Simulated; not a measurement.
# BiTeBr (P3m1): notebook

Runs on BiTeBr. Level: PBEsol. Tasks: band structure.

Program: an electronic-structure code. These are calculated values, not measurements. Logs are shortened: lines on timing, memory, paths and dates and some standing lists are left out, and cuts for length are marked.

**What was measured.**

“Strongly spin-orbit coupled two-dimensional electron gas emerging near the surface of polar semiconductors”, 2012, arxiv:1212.1552 quotes, for a bulk crystal of BiTeBr: band gap 0.6 eV (optical).

The runs below are set against these values where they give the same quantity.

**1. Starting point**

It takes space group P3m1 (No. 156, trigonal). Conventional cell: a = 4.310 Å, b = 4.310 Å, c = 6.808 Å, α = 90.00°, β = 90.00°, γ = 120.00°. Around Bi (site symmetry 3m) lie 3 Te at 3.03 Å and 3 Br at 3.11 Å. Around Te (site symmetry 3m) lie 3 Bi at 3.03 Å. Around Br (site symmetry 3m) lie 3 Bi at 3.11 Å.

The cell is a database's computed one.

**2. Band structure, PBEsol**

input.yaml

```yaml
crystal:
  lattice:
    - [4.3096251506, 0.0, 0.0]
    - [-2.1548125753, 3.7322448612, 0.0]
    - [0.0, 0.0, 6.80777322]
  atoms:
    - { symbol: Bi, position: [0.0, 0.0, 0.00614795] }
    - { symbol: Te, position: [0.3333333333, 0.6666666667, 0.26093199] }
    - { symbol: Br, position: [0.6666666667, 0.3333333333, 0.73292006] }
kpoints:
  mp_grid: { grid: [5, 5, 3] }
  band_path:
    path:
      - [0.0, 0.0, 0.0]
      - [0.5, 0.0, 0.0]
      - [0.3333333333, 0.3333333333, 0.0]
      - [0.0, 0.0, 0.0]
      - [0.0, 0.0, 0.5]
      - [0.5, 0.0, 0.5]
      - [0.3333333333, 0.3333333333, 0.5]
      - [0.0, 0.0, 0.5]
    npoints: 12
scf:
  occupations: { method: fermi_dirac, width: 0.05 }
hamiltonian:
  xc: pbesol
  pseudopotentials: { kind: all_electron, lapw: { basis_error: 0.002 } }
output:
  forces: true
  stress: true
  eigenvalues: true
```

Potentials or basis: all-electron LAPW, scalar-relativistic.

Launch:

```sh
$ dft run input.yaml --threads 2 --pin off --max-ram 8192MiB --backend cpu --events-out ev --progress --plain --runs-dir out
```

Output:

```text
Warning: RAYON_NUM_THREADS=2 ignored (pool sized by the plan → 2); use --threads N
LAPW: plane waves up to 7.129 Å⁻¹, error target 2.0e-3 eV per atom; small_component_spin mean_spin; Br in spheres of 1.545 Å, 25 of its electrons in bands, Dirac shells []; Te in spheres of 1.488 Å, 24 of its electrons in bands, Dirac shells []; Bi in spheres of 1.545 Å, 37 of its electrons in bands, Dirac shells [] (how accurate: hamiltonian.pseudopotentials.lapw.basis_error, Limitations)
Engine: dft, x86_64-unknown-linux-gnu
Pseudopotentials: kind: all_electron
Pseudopotential: Bi, LAPW, valence charge 37, lapw/all_electron/scalar/gaussian/Bi, Koelling and Harmon's equation, gaussian nucleus
Pseudopotential: Te, LAPW, valence charge 24, lapw/all_electron/scalar/gaussian/Te, Koelling and Harmon's equation, gaussian nucleus
Pseudopotential: Br, LAPW, valence charge 25, lapw/all_electron/scalar/gaussian/Br, Koelling and Harmon's equation, gaussian nucleus
Functional definition: PBEsol
  exchange = pbesol_x
  correlation = pbesol_c
Crystal: 3 atoms, lattice volume = 109.500 Å³
Basis set: ecut = 193.63718173762433 eV, 687 PW (Γ), exchange–correlation at level 2
Bands: 52, of which v1, the nominal top of the filled ones, is band 43 counted from 1 (42 counted from 0)
Symmetry: 6 space group operations
Space group: P3m1 (ITA 156), of the structure as read, at distance tolerance 4.8e-5 Å
k-points: 12 of 75 (time reversal used)
Non-local potential: Bi, projectors of the file, none
Non-local potential: Te, projectors of the file, none
Non-local potential: Br, projectors of the file, none
Initial density: superposition of atomic densities (chi_scale 0.1, normalization cell, long waves kept (reshape's long-wave potential 0.60 eV rms))
Initial wavefunctions: plane waves of lowest kinetic energy (no species holds an atomic orbital)
Functional: x = pbesol(κ = 0.804, μ = 0.12345679012345678), c = pbesol(β = 0.046)
iter 1 solved again at ethr=1.16e-3 eV; its pass at ethr=1.00e-1 eV (dr2=9.98e-1 eV) is discarded
SCF iter   1: F=—  HF=-841237.570822 eV  |F-HF|=—  |Δ(HF+E_count)|=         —  Δρ=1.77e-2  dr2=9.97e-1  ethr=1.16e-3  ⟨swp⟩=2.1  Hψ=3826  notcnv=0
preconditioner: auto → Resta (q_TF=auto, 2.621 Å⁻¹)  ε∞=2.2  [insulator: Δε(μ)=1.772 eV  Ē_g=17.464 eV  σ=0.050 eV  W_gap=1.00  n_scr=34 (ndim 8)  ℏωp=18.8 eV  f_vac=0.246  D(μ)=0.00/eV (n_scr^D=0)  ε∞_Penn≈2.2]
iter 2 solved again at ethr=9.64e-5 eV; its pass at ethr=1.16e-3 eV (dr2=8.29e-2 eV) is discarded
SCF iter   2: F=—  HF=-841237.274337 eV  |F-HF|=—  |Δ(HF+E_count)|=   2.96e-1  Δρ=6.65e-3  dr2=8.28e-2  ethr=9.64e-5  ⟨swp⟩=2.0  Hψ=3246  notcnv=0
SCF iter   3: F=—  HF=-841237.263802 eV  |F-HF|=—  |Δ(HF+E_count)|=         —  Δρ=4.33e-3  dr2=3.53e-2  ethr=9.63e-5  ⟨swp⟩=2.0  Hψ=1880  notcnv=0
the basis was enlarged: its passes take 30.1 KiB over the memory plan, 2 of 2 planned eigensolver slots
SCF iter   4: F=—  HF=-841237.264240 eV  |F-HF|=—  |Δ(HF+E_count)|=   4.38e-4  Δρ=1.57e-3  dr2=7.82e-3  ethr=4.10e-5  ⟨swp⟩=2.0  Hψ=1795  notcnv=0
SCF iter   5: F=—  HF=-841237.262960 eV  |F-HF|=—  |Δ(HF+E_count)|=   1.28e-3  Δρ=3.77e-4  dr2=3.60e-4  ethr=9.09e-6  ⟨swp⟩=2.0  Hψ=1825  notcnv=0
SCF iter   6: F=—  HF=-841237.262936 eV  |F-HF|=—  |Δ(HF+E_count)|=   2.35e-5  Δρ=1.11e-4  dr2=2.04e-5  ethr=4.19e-7  ⟨swp⟩=2.0  Hψ=1824  notcnv=0
SCF iter   7: F=—  HF=-841237.262958 eV  |F-HF|=—  |Δ(HF+E_count)|=   2.13e-5  Δρ=3.98e-5  dr2=2.59e-6  ethr=2.37e-8  ⟨swp⟩=3.0  Hψ=1870  notcnv=0
SCF iter   8: F=—  HF=-841237.262961 eV  |F-HF|=—  |Δ(HF+E_count)|=   3.24e-6  Δρ=1.23e-5  dr2=2.98e-7  ethr=3.01e-9  ⟨swp⟩=3.0  Hψ=1880  notcnv=0
SCF iter   9: F=-841237.262961 eV  HF=-841237.262961 eV  |F-HF|=3.45e-8  |Δ(HF+E_count)|=   5.25e-7  Δρ=3.71e-6  dr2=3.67e-8  ethr=3.47e-10  ⟨swp⟩=3.0  Hψ=1907  notcnv=0
SCF 1 converged in 9 iterations: F = -841237.262961 eV  dr2 = 3.67e-8
NSCF: frozen V_eff on 85 k-points
SCF converged after 9 iterations
Free energy (F): -841237.262961 eV
Harris-Foulkes:  -841237.262961 eV  (|F-HF|=3.45e-8)
Internal energy: -841237.262961 eV  (E = F + TS)
E sigma→0 (E₀):  -841237.262961 eV
Entropy (-TS):   -0.000000 eV (-0.000 meV/atom)
Fermi energy:    8.455536 eV
--- Per-component energies (eV) ---
  E_band       = -5951.800496
  E_kinetic    = 945598.250991
  E_xc         = -17823.945718
  E_electrostatic = -1769011.568234  (all electrons and nuclei)
  E_smearing   = -0.000000  (= −TS)
  E_closure    = 0.000000  (closes the sum)
  E_atoms      = -841226.245811  (free atoms, spherical and without spin; not in F)
  Σ components = -841237.262961   (vs F -841237.262961, Δ=0.00e0)
  Basis errors (estimates in eV, not in F): energy 6.8e-4 per atom: plane waves 5.3e-4 (3.0e-4 summed), levels above the bands 3.1e-75, relativity 8.4e-8, radial functions 1.5e-4, core shells 2.9e-8; eigenvalues (radial functions only) 1.4e-5; not estimated: angular momenta, meshes, grids; target (lapw.basis_error) 2.0e-3; muffin-tin radii Br 1.545 Å, Te 1.488 Å, Bi 1.545 Å
--- Forces (eV/Å), atoms counted from 1 ---
  atom   1  Bi     0.00000000     0.00000000     0.00149604
  atom   2  Te    -0.00000000     0.00000000    -0.08721137
  atom   3  Br     0.00000000    -0.00000000     0.08571123
  max |Σ_I F_I| component: 4.11e-6 eV/Å
--- Stress (GPa, compression-positive) ---
       -1.045982       0.000000       0.000000
        0.000000      -1.045982      -0.000000
        0.000000      -0.000000      -1.029918
  P = ⅓ Tr σ = -1.0406 GPa (-10.406 kbar)
--- Band table (eV; the first three rows and the last of 12) ---
  k-point 0: bands = ["-223.0305", "-158.6671", "-158.6453", "-158.6453", "-150.4125", "-145.0274", "-140.1828", "-140.1808", "-140.1808", "-140.1786", "-140.1782", "-140.1782", "-140.1776", "-100.5190", "-100.5190", "-100.5052", "-83.2349", "-83.2334", "-83.2334", "-52.1874", "-52.1824", "-52.1824", "-52.1661", "-52.1661", "-27.9609", "-27.9609", "-27.9480", "-27.9480", "-27.9417", "-14.6213", "-14.6213", "-14.6145", "-14.6084", "-14.6084", "-6.4756", "-3.9757", "-0.4352", "5.9812", "6.1117", "6.1117", "7.1338", "7.3245", "7.3245", "9.4448", "10.2876", "10.2876", "14.0707", "15.0543", "15.6039", "15.6841", "15.6841", "16.9042"]
  k-point 1: bands = ["-223.0305", "-158.6671", "-158.6453", "-158.6453", "-150.4125", "-145.0274", "-140.1828", "-140.1808", "-140.1808", "-140.1786", "-140.1782", "-140.1782", "-140.1776", "-100.5190", "-100.5190", "-100.5052", "-83.2349", "-83.2334", "-83.2334", "-52.1874", "-52.1824", "-52.1824", "-52.1661", "-52.1661", "-27.9609", "-27.9609", "-27.9480", "-27.9480", "-27.9417", "-14.6213", "-14.6213", "-14.6145", "-14.6084", "-14.6084", "-6.4561", "-4.0534", "-0.2922", "5.5347", "6.0967", "6.0967", "7.3891", "7.3891", "7.6657", "9.1675", "10.1532", "10.1532", "14.1537", "15.0861", "15.3180", "15.3180", "16.1423", "17.1397"]
  k-point 2: bands = ["-223.0305", "-158.6671", "-158.6453", "-158.6453", "-150.4125", "-145.0274", "-140.1828", "-140.1808", "-140.1808", "-140.1786", "-140.1782", "-140.1782", "-140.1776", "-100.5190", "-100.5190", "-100.5052", "-83.2349", "-83.2334", "-83.2334", "-52.1874", "-52.1824", "-52.1824", "-52.1661", "-52.1661", "-27.9609", "-27.9604", "-27.9481", "-27.9480", "-27.9414", "-14.6254", "-14.6169", "-14.6122", "-14.6098", "-14.6077", "-6.3534", "-3.7254", "-0.6483", "4.8168", "5.5295", "5.7326", "6.9479", "7.1833", "7.5971", "9.6692", "10.6546", "10.7546", "13.7242", "14.8777", "15.5034", "15.9065", "16.4455", "17.2124"]
  k-point 11: bands = ["-223.0305", "-158.6671", "-158.6453", "-158.6453", "-150.4125", "-145.0274", "-140.1828", "-140.1808", "-140.1808", "-140.1786", "-140.1782", "-140.1782", "-140.1776", "-100.5190", "-100.5190", "-100.5052", "-83.2349", "-83.2334", "-83.2334", "-52.1874", "-52.1824", "-52.1824", "-52.1661", "-52.1660", "-27.9605", "-27.9597", "-27.9483", "-27.9481", "-27.9408", "-14.6301", "-14.6185", "-14.6122", "-14.6036", "-14.6035", "-6.0775", "-2.6623", "-1.8046", "3.9516", "4.4727", "4.9402", "6.3850", "6.7715", "7.2482", "10.4663", "11.0760", "11.3912", "13.7744", "15.3487", "16.1905", "16.7302", "17.1729", "17.3710"]
```

It took 10 s on 2 threads of Intel Xeon 6975P-C (Granite Rapids), shared host; peak memory 0.37 GiB.

Results:

```yaml
Free_energy: -841237.2630 eV
Pressure: -1.0 GPa
Largest_force: 0.087 eV/Å
Band_gap_along_the_path: 1.17 eV, indirect (least direct gap 1.22 eV)
```

Forces in eV/Å, atoms in the order of the input:
```
Bi   0.000  0.000  0.001
Te   0.000  0.000 -0.087
Br   0.000  0.000  0.086
```

Levels at the corners of the path, in eV from the valence-band top:
```
point  band 39  band 40  band 41  band 42  band 43  band 44  band 45  band 46  band 47  band 48
    Γ    -1.77    -1.77    -0.75    -0.56    -0.56     1.56     2.41     2.41     6.19     7.17
    M    -3.06    -2.71    -1.94    -0.93    -0.61     1.94     3.04     3.97     4.78     8.22
    K    -3.15    -3.13    -2.04    -1.66    -1.06     3.28     3.94     3.97     6.44     7.08
    Γ    -1.77    -1.77    -0.75    -0.56    -0.56     1.56     2.41     2.41     6.19     7.17
    A    -1.79    -1.79    -0.47    -0.47    -0.05     1.17     2.23     2.23     6.19     7.35
    L    -2.57    -2.56    -1.50    -1.23    -1.08     2.55     2.88     3.46     5.48     7.42
    H    -3.55    -3.42    -1.22    -0.82    -0.48     2.24     3.11     3.50     7.09     7.45
    A    -1.79    -1.79    -0.47    -0.47    -0.05     1.17     2.23     2.23     6.19     7.35
```

Caveat: spin-orbit coupling is left out, which moves the levels of the heavy elements; this functional lacks dispersion, which binds the layers, so the pressure and a relaxed spacing across them are unreliable.

**3. Band structure, PBEsol, spin-orbit coupling, no magnetisation**

Changes to input.yaml since step 2:

```diff
@@ -27,2 +27,5 @@
   pseudopotentials: { kind: all_electron, lapw: { basis_error: 0.002 } }
+magnetization:
+  noncollinear: true
+  spin_orbit: true
 output:
```

Potentials or basis: all-electron LAPW, relativistic spinors.

Launch:

```sh
$ dft run input.yaml --threads 2 --pin off --max-ram 8192MiB --backend cpu --events-out ev --progress --plain --runs-dir out
```

Wall time 63 s (2 threads of Intel Xeon 6975P-C (Granite Rapids), shared host); peak memory 0.69 GiB.

It converged, with:

```
Free energy             : -842685.6971 eV
Pressure                : -0.7 GPa
Largest force           : 0.023 eV/Å
Band gap along the path : 0.40 eV, indirect (least direct gap 0.41 eV)
```

Forces on the atoms (eV/Å):
```
Bi   0.000  0.000  0.023
Te   0.000  0.000 -0.005
Br   0.000  0.000 -0.017
```

Levels at the corners of the path, in eV from the valence-band top:
```
point  band 84  band 85  band 86  band 87  band 88  band 89
    Γ    -0.58    -0.42    -0.42     0.64     0.64     2.17
    M    -1.26    -0.69    -0.69     1.41     1.41     2.93
    K    -1.84    -1.31    -1.20     2.37     2.88     3.40
    Γ    -0.58    -0.42    -0.42     0.64     0.64     2.17
    A    -0.35    -0.15    -0.15     0.40     0.40     1.92
    L    -1.35    -1.20    -1.20     1.85     1.85     2.78
    H    -1.06    -0.71    -0.64     1.45     2.15     2.35
    A    -0.35    -0.15    -0.15     0.40     0.40     1.92
```

Caveat: this functional lacks dispersion, which binds the layers, so the pressure and a relaxed spacing across them are unreliable.

**4. Comparison with measurements**

Step 2. Against the measured gap of BiTeBr, 0.6 eV (optical; quoted in “Strongly spin-orbit coupled two-dimensional electron gas emerging near the surface of polar semiconductors”, 2012, arxiv:1212.1552), the calculated 1.17 eV is off by +0.57 eV. Spin-orbit coupling on Bi, Br, Te is left out. The value is that of PBEsol, without temperature or zero-point motion. The cell is a database's relaxed one, not the measured one, which moves gaps too.

Step 3. Measured gap of BiTeBr: 0.6 eV (optical; quoted in “Strongly spin-orbit coupled two-dimensional electron gas emerging near the surface of polar semiconductors”, 2012, arxiv:1212.1552). This calculation gives 0.40 eV (-0.20 eV). The value is that of PBEsol, without temperature or zero-point motion. Semilocal functionals fall short of measured gaps as a rule. The cell is a database's relaxed one, not the measured one, which moves gaps too.
